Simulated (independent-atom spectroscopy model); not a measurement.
Calculated thin-foil intensities (RBEB ionisation, xraylib yields and rates) for an ideal detector. Only a fixed set of main lines is modelled (Kα, Kβ; from Sc Lℓ, Lη, Lα, Lβ1-4,6,15, Lγ1-3; from Gd Mα and Mβ, which are rough), and Siegbahn partners within 80 eV are merged at their weighted mean. Lines under 0.5 % are left out. Conditions: 300 keV beam, spectrum up to 40 keV.

Question: Every element of the compound shows at least one peak. Which elements are present, and in what ratio?

| energy (keV) | relative intensity |
| --- | --- |
| 1.740 | 53.4 |
| 1.836 | 1.5 |
| 1.979 | 100.0 |
| 2.052 | 38.8 |
| 5.177 | 1.3 |
| 5.843 | 30.9 |
| 6.438 | 2.1 |
| 6.457 | 13.8 |
| 6.571 | 3.0 |
| 6.844 | 5.2 |
| 7.484 | 2.4 |
| 7.784 | 1.2 |
| 8.041 | 3.2 |
| 9.167 | 66.5 |
| 9.650 | 0.68 |
| 10.510 | 4.3 |
| 10.525 | 0.79 |
| 10.708 | 25.1 |
| 10.868 | 5.1 |
| 10.919 | 12.2 |
| 12.513 | 4.8 |
| 12.841 | 1.1 |
| 12.924 | 1.4 |

In this model the signal per atom, relative to the largest, is 0.534 for the peak at 1.740, 1.00 for the peak at 1.979, 0.618 for the peak at 5.843.

Answer: EuSi₂Ir₂. Assignments: 1.740 Si Kα1,2, 1.836 Si Kβ1,3, 1.979 Ir Mα1,2, 2.052 Ir Mβ, 5.177 Eu Lℓ, 5.843 Eu Lα1,2, 6.438 Eu Lβ4, 6.457 Eu Lβ1, 6.571 Eu Lβ3, 6.844 Eu Lβ2,15, 7.484 Eu Lγ1, 7.784 Eu Lγ2,3, 8.041 Ir Lℓ, 9.167 Ir Lα1,2, 9.650 Ir Lη, 10.510 Ir Lβ4, 10.525 Ir Lβ6, 10.708 Ir Lβ1, 10.868 Ir Lβ3, 10.919 Ir Lβ2,15, 12.513 Ir Lγ1, 12.841 Ir Lγ2, 12.924 Ir Lγ3. Intensity over signal per atom gives Si 53.4/0.534 ≈ 100, Ir 100.0/1.00 ≈ 100, Eu 30.9/0.618 ≈ 50, in the ratio 2 : 2 : 1.
